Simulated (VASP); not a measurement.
A run of VASP 6.6.1 is set up as follows.

INCAR

```
SYSTEM = TaS2
ALGO = Normal ; EDIFF = 1E-8
ENCUT = 520 ; GGA = PE
ISIF = 2 ; ISMEAR = 0
LASPH = .True. ; LCHARG = .False.
LEFG = .True. ; LREAL = .False.
LWAVE = .False. ; NELM = 80
PREC = Accurate ; SIGMA = 0.02
```

KPOINTS

```
k-points
0
Gamma
  9 9 9
  0 0 0
```

File POSCAR:

```
TaS2
1.0
    1.6688130158      0.9634896439      6.3284135830
   -1.6688130158      0.9634896439      6.3284135830
    0.0000000000     -1.9269792878      6.3284135830
Ta S
1 2
Direct
    0.1667489900      0.1667489900      0.1667489900
    0.4184459300      0.4184459300      0.4184459300
    0.5818050800      0.5818050800      0.5818050800
```

Potentials or basis: VASP PAW PBE potentials, release 64 (Ta_pv, S).

Command:

```sh
$ cat potpaw_PBE.64/Ta_pv/POTCAR potpaw_PBE.64/S/POTCAR > POTCAR
$ mpirun -np 1 vasp_std > vasp.out
```

Q: What does it give for the pressure?

A: 1.3 GPa.

Q: What does it give for the band gap on the k mesh?

A: None (metal or under the smearing width).

Q: Estimate the largest force.

A: 0.200 eV/Å.

Forces on the atoms (eV/Å):
```
Ta   0.000  0.000  0.002
S    0.000  0.000 -0.200
S    0.000  0.000  0.198
```

Spin-orbit coupling is left out, which matters for the levels of Ta.

Run time: the VASP run behind this (3 atoms in its input) took 2.9 min on one MPI rank of Intel Xeon Platinum 8488C (Sapphire Rapids). The host was shared with other jobs.
